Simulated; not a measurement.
# Two inputs for CeSiO4

This input was run with an electronic-structure code:

```yaml
crystal:
  lattice:
    - [-3.4782, 3.4782, 3.09765]
    - [3.4782, -3.4782, 3.09765]
    - [3.4782, 3.4782, -3.09765]
  atoms:
    - { symbol: Ce, position: [0.75, 0.25, 0.5] }
    - { symbol: Ce, position: [0.0, 0.0, 0.0] }
    - { symbol: Si, position: [0.25, 0.75, 0.5] }
    - { symbol: Si, position: [0.5, 0.5, 0.0] }
    - { symbol: O, position: [0.1506215504, 0.3311740394, 0.819447511] }
    - { symbol: O, position: [0.0811740394, 0.7617265284, 0.680552489] }
    - { symbol: O, position: [0.5117265284, 0.3311740394, 0.180552489] }
    - { symbol: O, position: [0.0811740394, 0.4006215504, 0.319447511] }
    - { symbol: O, position: [0.5993784496, 0.9188259606, 0.680552489] }
    - { symbol: O, position: [0.6688259606, 0.8493784496, 0.180552489] }
    - { symbol: O, position: [0.2382734716, 0.9188259606, 0.319447511] }
    - { symbol: O, position: [0.6688259606, 0.4882734716, 0.819447511] }
kpoints:
  mp_grid: { grid: [4, 4, 4] }
scf:
  occupations: { method: fermi_dirac, width: 0.02 }
  lower_state_search: standard
hamiltonian:
  xc: r2scan
  pseudopotentials: { kind: paw }
output:
  forces: true
  stress: true
  populations: true
  efg: { quadrupole_moments_barn: { O: -0.02558 }, contact_densities: true }
```

It converged. Of its output the block on the nuclei alone is shown, without the SCF iterations, energies, forces and stress (one atom of each set):

```
--- PAW observables at the nuclei: V_zz in 10²¹ V/m², potentials from the cell's mean, atoms counted from 1 ---
  atom   1  Ce V_zz =    +0.341110   η = 0.0000   by run symmetry: allowed
            electrostatic potential = -10128.540591 V   contact ρ = 2442098.385886 e/Å³
  atom   3  Si V_zz =    -1.870914   η = 0.0000   by run symmetry: allowed
            electrostatic potential = -1360.399575 V   contact ρ = 12781.220970 e/Å³
  atom   5  O  V_zz =    +4.203885   η = 0.5069   by run symmetry: allowed   C_q = -2.6002 MHz
            electrostatic potential = -625.201714 V   contact ρ = 2151.413437 e/Å³
```

**Question.** Can these gradients be trusted, and how do they compare with a run on standard settings?

**Answer.** As results of these settings, within the limits told below. Against the standard input the change is `scf.lower_state_search`: not typed → standard; `hamiltonian.xc`: pbe → r2scan. A site carries the number of its first atom; V_zz in 10²¹ V/m².

| site | V_zz standard | η standard | V_zz here | η here |
| --- | --- | --- | --- | --- |
| Ce | -0.052 | 0.00 | 0.34 | 0.00 |
| Si | -1.81 | 0.00 | -1.87 | 0.00 |
| O | 4.19 | 0.54 | 4.20 | 0.51 |

The largest change of V_zz is on Ce, from -0.052 to 0.34. In per cent, |V_zz| changes by +3 on Si, 0 on O (all sites that start above 0.5). V_zz changes sign on Ce (same axis). The cutoff that the program takes moves with it, from 420 to 500 eV. At these positions, which the reference run relaxed to, the changed run has forces up to 0.4 eV/Å, so its atoms aren't at their own equilibrium.

On the reference run: At this cell the PBE pressure is 7 GPa, so with PBE the cell would grow if it were relaxed. Without spin–orbit coupling the gradients at and beside Ce can be off by some per cent, at some sites by more.

Cost: of two timed runs behind this (inputs of 12 atoms), the shorter needed 31 s of wall time and the longer 43 s, on one thread of Intel Xeon at 2.7 GHz. Launch command: `dft run input.yaml --threads 1 --pin off --max-ram 3072MiB --backend cpu --events-out ev --progress --plain --runs-dir out`. The hosts were shared, so the times are rough. The program was a development build.
